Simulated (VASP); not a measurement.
# Ga2S3 (Cc) in VASP: phonons with PBEsol

Aim: the phonons of Ga2S3 with PBEsol.

Program: VASP 6.6.1. These are calculated values, not measurements. Logs are shortened: lines on timing, memory, paths and dates and some standing lists are left out, and cuts for length are marked.

## Step 1: Starting point

It takes space group Cc (No. 9, monoclinic). Conventional cell: a = 11.111 Å, b = 6.386 Å, c = 7.001 Å, α = 90.00°, β = 121.00°, γ = 90.00°. Ga (site symmetry 1) is surrounded by 4 S at 2.20 to 2.33 Å. Around Ga (site symmetry 1) lie 4 S at 2.20 to 2.33 Å. Around S (site symmetry 1) lie 2 Ga at 2.20 Å. S (site symmetry 1) is surrounded by 3 Ga at 2.31 to 2.33 Å. Around S (site symmetry 1) lie 3 Ga at 2.31 to 2.33 Å.

## Step 2: Phonons, PBEsol

Input file POSCAR:

```
Ga2S3
1.0
    5.5556950808     -3.1928898780      0.0136566463
    5.5556950808      3.1928898780      0.0136566463
   -3.6205629168      0.0000000000      5.9918023504
  Ga              S
     4     6
Direct
     0.6381507691793002    0.4441516602852346    0.1247824249483635
     0.4441516602852346    0.6381507691793002    0.6247824249483633
     0.2674950730348460    0.1331140366085939    0.1158843722897648
     0.1331140366085939    0.2674950730348460    0.6158843722897647
     0.9084620989388666    0.0800149937863017    0.9808483573886876
     0.0800149937863017    0.9084620989388666    0.4808483573886875
     0.4347988280521272    0.2418440854919027    0.5017461543312534
     0.2418440854919027    0.4347988280521272    0.0017461543312534
     0.5922633782707624    0.7582850763520685    0.0095486910419314
     0.7582850763520685    0.5922633782707624    0.5095486910419313
```

Input file INCAR.step1:

```
SYSTEM = Ga2S3
PREC     = Accurate       ! precision mode
ENCUT    = 600            ! plane-wave cutoff, eV
EDIFF    = 1E-8           ! SCF threshold, eV
ISMEAR   = 0              ! smearing method
SIGMA    = 0.03           ! smearing width, eV
LREAL    = .FALSE.        ! projectors in reciprocal space
LASPH    = .TRUE.         ! aspherical terms in the spheres
NELM     = 80             ! most SCF steps
ALGO     = Normal         ! electronic algorithm
ISIF     = 3              ! what is computed and relaxed
LWAVE    = .FALSE.        ! write WAVECAR
LCHARG   = .FALSE.        ! write CHGCAR
GGA      = PS             ! functional
KPAR     = 4            
IBRION   = 2              ! ionic algorithm
NSW      = 40             ! ionic steps
EDIFFG   = -0.002         ! ionic threshold
```

Input file INCAR.step2:

```
SYSTEM = Ga2S3
PREC     = Accurate       ! precision mode
ENCUT    = 600            ! plane-wave cutoff, eV
EDIFF    = 1E-8           ! SCF threshold, eV
ISMEAR   = 0              ! smearing method
SIGMA    = 0.03           ! smearing width, eV
LREAL    = .FALSE.        ! projectors in reciprocal space
LASPH    = .TRUE.         ! aspherical terms in the spheres
NELM     = 80             ! most SCF steps
ALGO     = Normal         ! electronic algorithm
ISIF     = 2              ! what is computed and relaxed
LWAVE    = .FALSE.        ! write WAVECAR
LCHARG   = .FALSE.        ! write CHGCAR
GGA      = PS             ! functional
KPAR     = 4            
IBRION   = 6              ! ionic algorithm
NFREE    = 2            
POTIM    = 0.015          ! step
NSW      = 1              ! ionic steps
```

Input file KPOINTS:

```
Automatic mesh
0
G
  6 6 6
  0 0 0
```

Potentials or basis: VASP PAW PBE potentials, release 64 (Ga_d, S).

On the command line:

```bash
cat potpaw_PBE.64/Ga_d/POTCAR potpaw_PBE.64/S/POTCAR > POTCAR
cp INCAR.step1 INCAR
mpirun -np 4 vasp_std > vasp.out
cp CONTCAR POSCAR
cp INCAR.step2 INCAR
mpirun -np 4 vasp_std > vasp.out
```

OUTCAR:

```text
SYSTEM = Ga2S3
   PREC = Accurate
   ENCUT = 600
   EDIFF = 1E-8
   ISMEAR = 0
   LREAL = .FALSE.
   LASPH = .TRUE.
   NELM = 80
   ISIF = 2
   GGA = PS
   IBRION = 6
   NFREE = 2
   POTIM = 0.015
   NSW = 1

 ion  position               nearest neighbor table
   1  0.638  0.444  0.125-   5 2.20  10 2.31   8 2.31   9 2.33
   2  0.444  0.638  0.625-   6 2.20   9 2.31   7 2.31  10 2.33
   3  0.267  0.133  0.116-   5 2.20   8 2.31   9 2.33   7 2.33
   4  0.133  0.267  0.616-   6 2.20   7 2.31  10 2.33   8 2.33
   5  0.908  0.080  0.980-   1 2.20   3 2.20
   6  0.080  0.908  0.480-   2 2.20   4 2.20
   7  0.435  0.242  0.502-   4 2.31   2 2.31   3 2.33
   8  0.242  0.435  0.002-   3 2.31   1 2.31   4 2.33
   9  0.592  0.759  0.010-   2 2.31   3 2.33   1 2.33
  10  0.759  0.592  0.510-   1 2.31   4 2.33   2 2.33

  LATTYP: Found a base centered monoclinic cell.
 ALAT       =    11.1105749712
 B/A-ratio  =     0.5748527564
 C/A-ratio  =     0.6300275317
 COS(beta)  =    -0.5153307075

  Lattice vectors:

 A1 = (   5.5552726348,  -3.1934723238,   0.0128452768)
 A2 = (   5.5552726348,   3.1934723238,   0.0128452768)
 A3 = (  -3.6211599364,   0.0000000000,   5.9905554386)

Analysis of symmetry for initial positions (statically):
=====================================================================
 Subroutine PRICEL returns:
 Original cell was already a primitive cell.

 Routine SETGRP: Setting up the symmetry group for a
 base centered monoclinic supercell.

 Subroutine GETGRP returns: Found  2 space group operations
 (whereof  1 operations were pure point group operations)
 out of a pool of  4 trial point group operations.

The static configuration has the point symmetry C_1 .
 The point group associated with its full space group is C_1h.

Analysis of symmetry for dynamics (positions and initial velocities):
=====================================================================
 Subroutine PRICEL returns:
 Original cell was already a primitive cell.

 Routine SETGRP: Setting up the symmetry group for a
 base centered monoclinic supercell.
[... 302 lines left out ...]

[... ionic steps 4 to 28 ...]

--------------------------------------- Ionic step       29  -------------------------------------------

 number of electron      88.0000018 magnetization

------------------------ aborting loop because EDIFF is reached ----------------------------------------
[... 83 lines left out ...]
--------------------------------------- Ionic step       31  -------------------------------------------

 number of electron      88.0000018 magnetization

 Free energy of the ion-electron system (eV)
  ---------------------------------------------------
  ext. energy  EPLUGINS =         0.00000000
  ---------------------------------------------------
  free energy    TOTEN  =       -46.49531605 eV

  energy without entropy =      -46.49531605  energy(sigma->0) =      -46.49531605

 E-fermi :   3.7238     XC(G=0):  -9.6797

 val. band max:        3.5542827494   @ k =   0.0000   0.0000   0.0000
 cond. band min:       5.3453887501   @ k =   0.0000   0.0000   0.0000
 fundamental gap:      1.7911060007
 Fermi energy:         3.7237710794

 k-point     1 :       0.0000    0.0000    0.0000
  band No.  band energies     occupation
      1     -11.4534      2.00000
      2     -11.4244      2.00000
      3     -11.4206      2.00000
      4     -11.3785      2.00000
      5     -11.3269      2.00000
      6     -11.1684      2.00000
[... 1309 lines left out ...]
     51       8.2692      0.00000
     52       8.4666      0.00000

 [... further k-points ...]

------------------------ aborting loop because EDIFF is reached ----------------------------------------

  FORCE on cell =-STRESS in cart. coord.  units (eV):
  Direction    XX          YY          ZZ          XY          YZ          ZX
  --------------------------------------------------------------------------------------
  -------------------------------------------------------------------------------------
  Total       -0.0158061     -0.0192535      0.1629121     -0.0066641     -0.0287349      0.0401071
  in kB       -0.1189770     -0.1449267      1.2262858     -0.0501624     -0.2162957      0.3018975
  external PRESSURE =       0.3207940 kB  Pullay stress =       0.0000000 kB
[... 25 lines left out ...]
  FREE ENERGIE OF THE ION-ELECTRON SYSTEM (eV)
  ---------------------------------------------------
  free  energy   TOTEN  =       -46.4953160488 eV

  energy  without entropy=      -46.4953160488  energy(sigma->0) =      -46.49531605

 INTERNAL STRAIN TENSORS FROM DISPLACED ATOMS
 ============================================

 INTERNAL STRAIN TENSOR FOR ION    1 for displacements in x,y,z  (eV/Angst):
          X           Y           Z          XY          YZ          ZX
  --------------------------------------------------------------------------------
  x    -1.13222     1.44659    -0.52525     6.59147     0.87247    -3.55167
  y     5.97270   -12.23225     0.08270     1.33807    -7.69114    -0.63794
  z    -4.05991    -6.81956     7.57698    -1.05453    -0.89204    -0.25525
[... 8 lines left out ...]
 INTERNAL STRAIN TENSOR FOR ION   10 for displacements in x,y,z  (eV/Angst):
          X           Y           Z          XY          YZ          ZX
  --------------------------------------------------------------------------------
  x    -9.95395    -3.13383    -1.62808     3.09724    -0.49840     1.06170
  y     4.56138   -11.62437    -1.23851    -5.41261     0.97697    -0.20988
  z     1.77334     1.89420   -10.95852    -0.45338    -1.88920    -2.47887

 Eigenvectors and eigenvalues of the dynamical matrix
   1 f  =   11.741310 THz    73.772828 2PiTHz  391.647951 cm-1    48.558135 meV
   2 f  =   11.738336 THz    73.754137 2PiTHz  391.548727 cm-1    48.545833 meV
   3 f  =   11.325613 THz    71.160925 2PiTHz  377.781783 cm-1    46.838950 meV
   4 f  =   11.308036 THz    71.050488 2PiTHz  377.195490 cm-1    46.766259 meV
   5 f  =   10.110175 THz    63.524100 2PiTHz  337.239124 cm-1    41.812304 meV
   6 f  =   10.105595 THz    63.495323 2PiTHz  337.086350 cm-1    41.793362 meV
[... 19 lines left out ...]
  26 f  =    2.340567 THz    14.706213 2PiTHz   78.072896 cm-1     9.679801 meV
  27 f  =    2.054907 THz    12.911360 2PiTHz   68.544311 cm-1     8.498408 meV
  28 f/i=    0.003058 THz     0.019211 2PiTHz    0.101990 cm-1     0.012645 meV
  29 f/i=    0.005983 THz     0.037595 2PiTHz    0.199586 cm-1     0.024746 meV
  30 f/i=    0.009599 THz     0.060310 2PiTHz    0.320177 cm-1     0.039697 meV

 ELASTIC MODULI CONTR FROM IONIC RELAXATION (kBar)
 Direction    XX          YY          ZZ          XY          YZ          ZX
 --------------------------------------------------------------------------------
 XX        -950.1011   -237.8798   -136.5549     -0.0000      0.0000   -137.7087
 YY        -237.8798  -1021.9831    -89.0550     -0.0000      0.0000    -13.8433
 ZZ        -136.5549    -89.0550   -549.3317     -0.0000     -0.0000    -86.8418
 XY          -0.0000     -0.0000     -0.0000   -362.3985    -55.4596      0.0000
 YZ           0.0000      0.0000     -0.0000    -55.4596   -161.6741      0.0000
 ZX        -137.7087    -13.8433    -86.8418     -0.0000      0.0000   -126.3287
 --------------------------------------------------------------------------------
```

OSZICAR.step1:

```text
N       E                     dE             d eps       ncg     rms          rms(c)
DAV:   1     0.978384036218E+03    0.97838E+03   -0.42343E+04  7736   0.256E+03
DAV:   2     0.153834243811E+03   -0.82455E+03   -0.80025E+03  7520   0.706E+02
DAV:   3    -0.316295016417E+02   -0.18546E+03   -0.17900E+03  8676   0.213E+02
[... 161 lines left out ...]
DAV:   2    -0.464964486079E+02   -0.12144E-05   -0.15467E-05  9312   0.238E-02    0.321E-03
DAV:   3    -0.464964486092E+02   -0.13060E-08   -0.86418E-07  9228   0.724E-03    0.250E-03
DAV:   4    -0.464964485860E+02    0.23232E-07   -0.18288E-07 10044   0.622E-03    0.136E-03
DAV:   5    -0.464964486055E+02   -0.19552E-07   -0.50750E-08  7428   0.501E-03    0.279E-04
DAV:   6    -0.464964486199E+02   -0.14375E-07   -0.20013E-08  5032   0.225E-03    0.154E-04
DAV:   7    -0.464964486253E+02   -0.54079E-08   -0.75215E-09  4120   0.158E-03
  16 F= -.46496449E+02 E0= -.46496449E+02  d E =-.430923E-05
```

Run time: 3 h. Hardware: 4 MPI ranks of Intel Xeon 6975P-C (Granite Rapids), shared host; peak memory 1.7 GiB.

Results:

* Highest phonon frequency at Γ, LO-TO splitting left out: 392 cm⁻¹

Phonon frequencies in cm⁻¹ (negative: imaginary):
```tsv
q point	frequencies
(0.000, 0.000, 0.000)	0 0 0 69 78 82 95 108 111 135 140 140 151 167 227 262 275 284 297 312 318 321 323 336 337 337 377 378 392 392
```

Caveat: the PAW data sets were made with another functional, which shifts forces and pressure a little.
